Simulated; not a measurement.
SnS:

```
Sn S
1.0
     0.00000    2.90000    2.90000
     2.90000    0.00000    2.90000
     2.90000    2.90000    0.00000
Sn S
1 1
Direct
  0.50000 0.50000 0.50000
  0.00000 0.00000 0.00000
```

Measurements of this composition are mostly on another form, of space group No. 62.

```yaml
Program: an electronic-structure code
Task: relaxation of cell and atoms
Functional: RPBE
Potentials_or_basis: built-in PAW
Cutoff: "420 eV (not typed: the program's choice for these potentials)"
k_mesh: 8 × 8 × 8
Occupations: fermi-dirac, width 0.05 eV
Spin: no spin polarisation
```

At the start: volume 24.39 Å³/atom.

**Question.** How do energy, volume and symmetry change on relaxing?

**Answer.** It ends after 5 steps and the volume is 25.82 Å³/atom (+5.9 %); space group Fm-3m (No. 225, to 0.05 Å).

The path:
```tsv
step	energy change (eV)	largest force (eV/Å)	volume (Å³)
1	0.0000	0.0000	48.78
2	-0.0209	0.0000	52.99
3	-0.0261	0.0000	51.77
4	-0.0262	0.0000	51.64
5	-0.0267	0.0000	51.64
```

Final structure:
```xyz
2
Lattice="0.0000 2.9557 2.9557 2.9557 0.0000 2.9557 2.9557 2.9557 0.0000" Properties=species:S:1:pos:R:3 pbc="T T T"
Sn    2.9557    2.9557    2.9557
S     0.0000    0.0000    0.0000
```

Caveat: the plane-wave basis is chosen anew once the cell has moved, so the energies of steps on either side of that aren't comparable; the PAW data sets come from PBE, with cores solved anew for the run's functional, which leaves a small shift of forces and pressure.

Run time: the RPBE cell relaxation behind this (2 atoms in its input) took 4.3 s of wall time on 2 threads of Arm Neoverse V1, with a peak memory of 0.32 GiB. The command was `dft run input.yaml --threads 2 --pin off --max-ram 5632MiB --backend cpu --events-out ev --progress --plain --runs-dir out`. The host was shared with other jobs. The program was a development build.
